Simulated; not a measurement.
**Sb2Au under several functionals and dispersion corrections (calculated)**

Starting cell:

```yaml
crystal:
  lattice:
    - [0.00000, 3.32800, 3.32800]
    - [3.32800, 0.00000, 3.32800]
    - [3.32800, 3.32800, 0.00000]
  atoms:
    - { symbol: Sb, position: [0.25000, 0.25000, 0.25000] }
    - { symbol: Sb, position: [0.75000, 0.75000, 0.75000] }
    - { symbol: Au, position: [0.00000, 0.00000, 0.00000] }
```

Plane waves and PAW, scalar-relativistic (no spin–orbit coupling), 6×6×6 k-mesh. No spin polarisation. In the setting of the table the starting cell (space group Fm-3m) has 4.707 × 4.707 × 4.707 Å, angles 60.0 / 60.0 / 60.0°. Each functional was followed to zero pressure by scaling the cell, shape and atoms held, then fitted over four more volumes within ±4 % of it.

Task: Order the functionals by equilibrium volume, smallest first.
A. LDA
B. r2SCAN
C. PBE + D4
D. revPBE + D3(BJ)

Result: A (25.38 Å³/atom), D (25.60 Å³/atom), C (26.14 Å³/atom), B (26.70 Å³/atom).

Task: What are the cells and stiffnesses?

Result: 
```json
{"functional": "r2SCAN", "V0 (Å³/atom)": "26.70", "cell": "4.838 × 4.838 × 4.838 Å, angles 60.0 / 60.0 / 60.0°", "B0 (GPa)": "77", "B′ from the pressures": "4.8", "gap on the mesh": "zero (metallic on this mesh)", "cutoff (eV)": "500"}
{"functional": "revPBE + D3(BJ)", "V0 (Å³/atom)": "25.60", "cell": "4.771 × 4.771 × 4.771 Å, angles 60.0 / 60.0 / 60.0°", "B0 (GPa)": "84", "B′ from the pressures": "4.8", "gap on the mesh": "zero (metallic on this mesh)", "cutoff (eV)": "420"}
{"functional": "LDA", "V0 (Å³/atom)": "25.38", "cell": "4.757 × 4.757 × 4.757 Å, angles 60.0 / 60.0 / 60.0°", "B0 (GPa)": "89", "B′ from the pressures": "4.9", "gap on the mesh": "zero (metallic on this mesh)", "cutoff (eV)": "420"}
{"functional": "PBE + D4", "V0 (Å³/atom)": "26.14", "cell": "4.804 × 4.804 × 4.804 Å, angles 60.0 / 60.0 / 60.0°", "B0 (GPa)": "82", "B′ from the pressures": "4.9", "gap on the mesh": "zero (metallic on this mesh)", "cutoff (eV)": "420"}
```

The volumes span 5.2 %, from LDA to r2SCAN, and the stiffness falls as the cell grows. Of 5 runs of this kind 1 is left out: 1 is in doubt (a loose fit, a gap or moment that comes and goes along the fit, no cell at zero pressure, a state that may not be the lowest or a known fault).

Points behind the fit for PBE + D4:

```tsv
V (Å³/atom)	E − Emin (meV/atom)	P (GPa)
25.087	11.61	3.68
25.609	2.80	1.74
26.132	0.00	0.01
26.655	2.53	-1.53
27.177	9.80	-2.89
```

Time and hardware: 24 of the runs behind this (inputs of 3 atoms) needed 0.83 to 2 s of wall time each (median 0.96 s), on 4 threads of Arm Neoverse V1. Among them: LDA single point (6 runs), 0.95 to 1 s each; r2SCAN single point (6 runs), 1.8 to 2 s each. Launch command: `dft run input.yaml --threads 4 --pin off --max-ram 8192MiB --backend cpu --events-out ev --progress --plain --runs-dir out`. Each time covers all that its run computed. The hosts were shared, and the program was a development build.
